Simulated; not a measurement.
Single points with PBEsol, PAW, spin-restricted, at the geometries given.

Task: Rank them by the largest positive Bader charge, smallest first.
A.
LaGeAu (420 eV, 7×7×4 mesh on the cell that ran, as a rule the primitive one, cold 0.0726 eV)
```cif
data_structure
_symmetry_space_group_name_H-M 'P6_3mc'
_symmetry_Int_Tables_number 186
_cell_length_a 4.4926
_cell_length_b 4.4926
_cell_length_c 7.7825
_cell_angle_alpha 90.000
_cell_angle_beta 90.000
_cell_angle_gamma 120.000
_cell_volume 136.04
loop_
_atom_site_label
_atom_site_type_symbol
_atom_site_symmetry_multiplicity
_atom_site_Wyckoff_symbol
_atom_site_fract_x
_atom_site_fract_y
_atom_site_fract_z
_atom_site_occupancy
Ge1 Ge 2 b 0.33333 0.66667 0.95820 1
Au1 Au 2 b 0.33333 0.66667 0.50140 1
La1 La 2 a 0.00000 0.00000 0.75000 1
```
B.
Ta3Sn (420 eV, 7×7×7 mesh on the cell that ran, as a rule the primitive one, fermi-dirac 0.1 eV)
```
Sn Ta
1.0
     5.26802    0.00000    0.00000
     0.00000    5.26802    0.00000
     0.00000    0.00000    5.26802
Sn Ta
2 6
Direct
  0.00000 0.00000 0.00000
  0.50000 0.50000 0.50000
  0.25000 0.00000 0.50000
  0.50000 0.75000 0.00000
  0.75000 0.00000 0.50000
  0.50000 0.25000 0.00000
  0.00000 0.50000 0.75000
  0.00000 0.50000 0.25000
```
C.
BeBr2 (420 eV, 5×5×5 mesh on the cell that ran, as a rule the primitive one, fermi-dirac 0.1 eV)
```cif
data_structure
_symmetry_space_group_name_H-M 'Ibam'
_symmetry_Int_Tables_number 72
_cell_length_a 5.5801
_cell_length_b 10.4258
_cell_length_c 5.5541
_cell_angle_alpha 90.000
_cell_angle_beta 90.000
_cell_angle_gamma 90.000
_cell_volume 323.12
loop_
_atom_site_label
_atom_site_type_symbol
_atom_site_symmetry_multiplicity
_atom_site_Wyckoff_symbol
_atom_site_fract_x
_atom_site_fract_y
_atom_site_fract_z
_atom_site_occupancy
Br1 Br 8 j 0.21420 0.11501 0.50000 1
Be1 Be 4 a 0.00000 0.00000 0.75000 1
```

Result: B (+0.24 e), A (+1.48 e), C (+1.64 e).

Origins: BeBr2, a database entry at a rescaled volume; LaGeAu, a known structure type with other elements, at an estimated volume; Ta3Sn, a database entry at a rescaled volume. Caveats for one or more cells: many states at the Fermi level without spin polarisation, so a magnetic state may lie lower.

Timing: 3 timed runs behind this (inputs of 6 to 8 atoms) took 66 to 99 s of wall time each, on one thread (processor not recorded). The program was a development build.
